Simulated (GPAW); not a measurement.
SnS2 (Berndtite-2T):

```
Sn S
1.0
     3.63900    0.00000    0.00000
    -1.81950    3.15147    0.00000
     0.00000    0.00000    5.86800
Sn S
1 2
Direct
  0.00000 0.00000 0.00000
  0.66667 0.33333 0.75000
  0.33333 0.66667 0.25000
```

| Quantity | Value |
| --- | --- |
| Program | GPAW 26.7.0 |
| Task | relaxation of cell and atoms |
| Functional | BLYP |
| Dispersion | D3(BJ) |
| Potentials or basis | PAW data sets generated in the run's folder for this functional |
| Cutoff | 600 eV |
| Basis | pw |
| k mesh | 8 × 8 × 5 |
| Occupations | fermi-dirac, width 0.05 eV |
| Spin | no spin polarisation |

At the start: pressure 2.8 GPa; volume 22.43 Å³/atom.

Task: How do energy, volume and symmetry change on relaxing?

Result: Over 14 steps the energy falls by 18.1 meV/atom and the volume is 22.07 Å³/atom (-1.6 %); space group P-3m1 (No. 164, to 0.05 Å).

Step by step:
| step | energy change (eV) | largest force (eV/Å) | pressure (GPa) | volume (Å³) |
| --- | --- | --- | --- | --- |
| 1 | 0.0000 | 0.4986 | 2.78 | 67.30 |
| 2 | -0.0127 | 0.3667 | 1.97 | 67.67 |
| 3 | -0.0306 | 0.0143 | -0.20 | 68.76 |
| 4 | -0.0320 | 0.0144 | -0.43 | 68.86 |
| 5 | -0.0367 | 0.0678 | -1.09 | 69.07 |
| 6 | -0.0427 | 0.0474 | -1.34 | 68.97 |
| 7 | -0.0469 | 0.0361 | -1.15 | 68.53 |
| 8 | -0.0485 | 0.1125 | -0.74 | 68.03 |
| 9 | -0.0499 | 0.1570 | -0.33 | 67.56 |
| 10 | -0.0516 | 0.1713 | 0.09 | 66.96 |
| 11 | -0.0528 | 0.1276 | 0.38 | 66.31 |
| 12 | -0.0539 | 0.0477 | 0.29 | 66.07 |
| 13 | -0.0542 | 0.0051 | 0.07 | 66.15 |
| 14 | -0.0542 | 0.0003 | 0.00 | 66.20 |

Final structure:
```
CELL_PARAMETERS angstrom
3.71038 0.00000 0.00000
-1.85519 3.21329 0.00000
0.00000 0.00000 5.55264
ATOMIC_POSITIONS crystal
Sn 0.00000 0.00000 0.00000
S 0.66667 0.33333 0.73427
S 0.33333 0.66667 0.26573
```

Caveat: the real-space grid changes only in steps as the cell moves.

Timing: the BLYP+D3(BJ) cell relaxation behind this (3 atoms in its input) needed 7.1 min of wall time on one thread of Arm Neoverse V2. The host was shared with other jobs, which can slow a run.
